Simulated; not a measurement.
Relaxation of AlB15P16

All numbers below come from DFT PBE, scalar-relativistic, plane waves, PAW. (420 eV cutoff, 2×2×2 k-mesh, shifted by half a step, Gaussian smearing of 0.01 eV, no spin polarisation)

What was changed: Al on a B site (Wyckoff letter a), charge +0, atoms relaxed at the host's cell.

In a supercell of 32 atoms the defect feels its periodic images.

Spin polarisation was left out.

Command:

```bash
dft run input.yaml --threads 4 --pin off --max-ram 6144MiB --backend cpu --events-out ev --progress --plain --runs-dir out
```

Input:

```yaml
crystal:
  lattice:
    - [-4.5481926827, 4.5481926827, 4.5481926827]
    - [4.5481926827, -4.5481926827, 4.5481926827]
    - [4.5481926827, 4.5481926827, -4.5481926827]
  atoms:
    - { symbol: Al, position: [0.5, 0.5, 0.0] }
    - { symbol: B, position: [0.5, 0.75, 0.75] }
    - { symbol: B, position: [0.5, 0.0, 0.5] }
    - { symbol: B, position: [0.75, 0.25, 0.0] }
    - { symbol: B, position: [0.5, 0.25, 0.25] }
    - { symbol: B, position: [0.75, 0.5, 0.75] }
    - { symbol: B, position: [0.75, 0.75, 0.5] }
    - { symbol: B, position: [0.0, 0.0, 0.0] }
    - { symbol: B, position: [0.75, 0.0, 0.25] }
    - { symbol: B, position: [0.0, 0.25, 0.75] }
    - { symbol: B, position: [0.0, 0.5, 0.5] }
    - { symbol: B, position: [0.25, 0.75, 0.0] }
    - { symbol: B, position: [0.0, 0.75, 0.25] }
    - { symbol: B, position: [0.25, 0.0, 0.75] }
    - { symbol: B, position: [0.25, 0.25, 0.5] }
    - { symbol: B, position: [0.25, 0.5, 0.25] }
    - { symbol: P, position: [0.25, 0.5, 0.0] }
    - { symbol: P, position: [0.25, 0.75, 0.75] }
    - { symbol: P, position: [0.25, 0.0, 0.5] }
    - { symbol: P, position: [0.5, 0.25, 0.0] }
    - { symbol: P, position: [0.25, 0.25, 0.25] }
    - { symbol: P, position: [0.5, 0.5, 0.75] }
    - { symbol: P, position: [0.5, 0.75, 0.5] }
    - { symbol: P, position: [0.75, 0.0, 0.0] }
    - { symbol: P, position: [0.5, 0.0, 0.25] }
    - { symbol: P, position: [0.75, 0.25, 0.75] }
    - { symbol: P, position: [0.75, 0.5, 0.5] }
    - { symbol: P, position: [0.0, 0.75, 0.0] }
    - { symbol: P, position: [0.75, 0.75, 0.25] }
    - { symbol: P, position: [0.0, 0.0, 0.75] }
    - { symbol: P, position: [0.0, 0.25, 0.5] }
    - { symbol: P, position: [0.0, 0.5, 0.25] }
  host:
    lattice:
      - [0.0, 2.2740963414, 2.2740963414]
      - [2.2740963414, 0.0, 2.2740963414]
      - [2.2740963414, 2.2740963414, 0.0]
    atoms:
      - { symbol: B, position: [0.0, 0.0, 0.0] }
      - { symbol: P, position: [0.25, 0.25, 0.25] }
basis:
  ecutwfc: 420
  xc_grid: 2
kpoints:
  mp_grid: { grid: [2, 2, 2], shift: [0.5, 0.5, 0.5] }
hamiltonian:
  xc: pbe
scf:
  occupations: { method: gaussian, width: 0.01 }
output:
  forces: true
  stress: false
  eigenvalues: true
  charged_corrections:
    defect_position: [0.5, 0.5, 0.0]
    epsilon: [[9.2563, 0.0, 0.0], [0.0, 9.2563, 0.0], [0.0, 0.0, 9.2563]]
relax:
  adjacent_minimum: "off"
  f_tol: 0.025
  max_steps: 45
```

F is the free energy.

Steps:

| step | F − F(1) (eV) | largest force component (eV/Å) |
| --- | --- | --- |
| 1 | 0.0000 | 4.376 |
| 2 | -3.2142 | 0.575 |
| 3 | -3.3517 | 0.147 |
| 4 | -3.3637 | 0.023 |
| 5 | -3.3637 | 0.023 |

Relaxed structure:

```yaml
crystal:
  lattice:
    - [-4.54819, 4.54819, 4.54819]
    - [4.54819, -4.54819, 4.54819]
    - [4.54819, 4.54819, -4.54819]
  atoms:
    - { symbol: Al, position: [0.50000, 0.50000, 0.00000] }
    - { symbol: B, position: [0.50000, 0.75417, 0.74538] }
    - { symbol: B, position: [0.50000, 0.00000, 0.50000] }
    - { symbol: B, position: [0.75417, 0.24538, 0.00000] }
    - { symbol: B, position: [0.50000, 0.24538, 0.25417] }
    - { symbol: B, position: [0.75417, 0.50000, 0.74538] }
    - { symbol: B, position: [0.75462, 0.75462, 0.50878] }
    - { symbol: B, position: [0.00000, 0.00000, 0.00000] }
    - { symbol: B, position: [0.75462, 0.00878, 0.25462] }
    - { symbol: B, position: [0.99122, 0.24583, 0.74583] }
    - { symbol: B, position: [0.00000, 0.50000, 0.50000] }
    - { symbol: B, position: [0.24538, 0.75417, 0.00000] }
    - { symbol: B, position: [0.00878, 0.75462, 0.25462] }
    - { symbol: B, position: [0.24583, 0.99122, 0.74583] }
    - { symbol: B, position: [0.24583, 0.24583, 0.49122] }
    - { symbol: B, position: [0.24538, 0.50000, 0.25417] }
    - { symbol: P, position: [0.21911, 0.50000, 0.00000] }
    - { symbol: P, position: [0.24685, 0.74541, 0.74685] }
    - { symbol: P, position: [0.25459, 0.00145, 0.50145] }
    - { symbol: P, position: [0.50000, 0.21911, 0.00000] }
    - { symbol: P, position: [0.24685, 0.24685, 0.24541] }
    - { symbol: P, position: [0.50000, 0.50000, 0.71911] }
    - { symbol: P, position: [0.50000, 0.75315, 0.49855] }
    - { symbol: P, position: [0.75315, 0.99855, 0.00000] }
    - { symbol: P, position: [0.50000, 0.99855, 0.25315] }
    - { symbol: P, position: [0.74541, 0.24685, 0.74685] }
    - { symbol: P, position: [0.75315, 0.50000, 0.49855] }
    - { symbol: P, position: [0.99855, 0.75315, 0.00000] }
    - { symbol: P, position: [0.78089, 0.78089, 0.28089] }
    - { symbol: P, position: [0.00145, 0.00145, 0.75459] }
    - { symbol: P, position: [0.00145, 0.25459, 0.50145] }
    - { symbol: P, position: [0.99855, 0.50000, 0.25315] }
```

The run converged. The run took roughly 40 core-seconds.